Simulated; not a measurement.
**How much do the gradients of BaSi2B2O8 depend on the method?**

Cell: a structure deposited in the COD, ions relaxed with PBE at fixed cell.

Space group Pnma (No. 62); a = 8.1410, b = 8.1760, c = 9.0380 Å.

```csv
site,Wyckoff,site symmetry,x,y,z
Ba,4c,.m.,0.3835,0.2500,0.0837
Si,8d,1,0.0715,0.9332,0.1892
B,8d,1,0.2693,0.0868,0.4120
O21,8d,1,0.2219,0.9513,0.0715
O29,8d,1,0.1447,0.9670,0.3548
O37,8d,1,0.4293,0.0682,0.3395
O45,4c,.m.,0.4902,0.7500,0.3141
O49,4c,.m.,0.2053,0.2500,0.3793
```

One atom of each set is listed.

First run. All values are calculated (DFT, PBE, plane waves and PAW, scalar-relativistic, 420 eV cutoff, Γ-centred 3×3×3 k-points, Fermi–Dirac smearing 0.02 eV), not measured.

```json
{"site": "Ba", "V_zz (10²¹ V/m²)": "10.68", "η": "0.01"}
{"site": "Si", "V_zz (10²¹ V/m²)": "0.77", "η": "0.91"}
{"site": "B", "V_zz (10²¹ V/m²)": "-0.34", "η": "0.61"}
{"site": "O21", "V_zz (10²¹ V/m²)": "8.97", "η": "0.44"}
{"site": "O29", "V_zz (10²¹ V/m²)": "9.02", "η": "0.43"}
{"site": "O37", "V_zz (10²¹ V/m²)": "9.79", "η": "0.26"}
{"site": "O45", "V_zz (10²¹ V/m²)": "8.03", "η": "0.32"}
{"site": "O49", "V_zz (10²¹ V/m²)": "9.79", "η": "0.38"}
```

Second run. The same atoms and settings, except that the functional is r2SCAN and the cutoff is 500 eV.

Problem. Given the first result, estimate the second.

Solution. 

```tsv
site	V_zz	η	change of V_zz
Ba	11.33	0.00	+0.65
Si	0.78	0.89	+0.01
B	-0.35	0.59	-0.01
O21	8.90	0.42	-0.07
O29	8.97	0.41	-0.05
O37	9.75	0.25	-0.04
O45	7.87	0.31	-0.16
O49	9.83	0.40	+0.04
```

The largest change of V_zz is on Ba, from 10.68 to 11.33. In per cent, |V_zz| changes by +6 on Ba, +1 on Si, -2 to 0 on O (all sites that start above 0.5).

Without spin–orbit coupling (the program notes it for Ba) the gradients can shift by some per cent, and by up to a factor of two, as the program warns.
For the second run: The largest force is 0.4 eV/Å, so the atoms aren't at the calculated equilibrium and relaxing them would move these values.

Timing: of two timed runs behind this (inputs of 52 atoms), the shorter took 4.4 min of wall time and the longer 9.2 min, on one thread of Arm Neoverse V1. Launch command: `dft run input.yaml --threads 1 --pin off --max-ram 3072MiB --backend cpu --events-out ev --progress --plain --runs-dir out`. The hosts were shared, and the program was a development build.
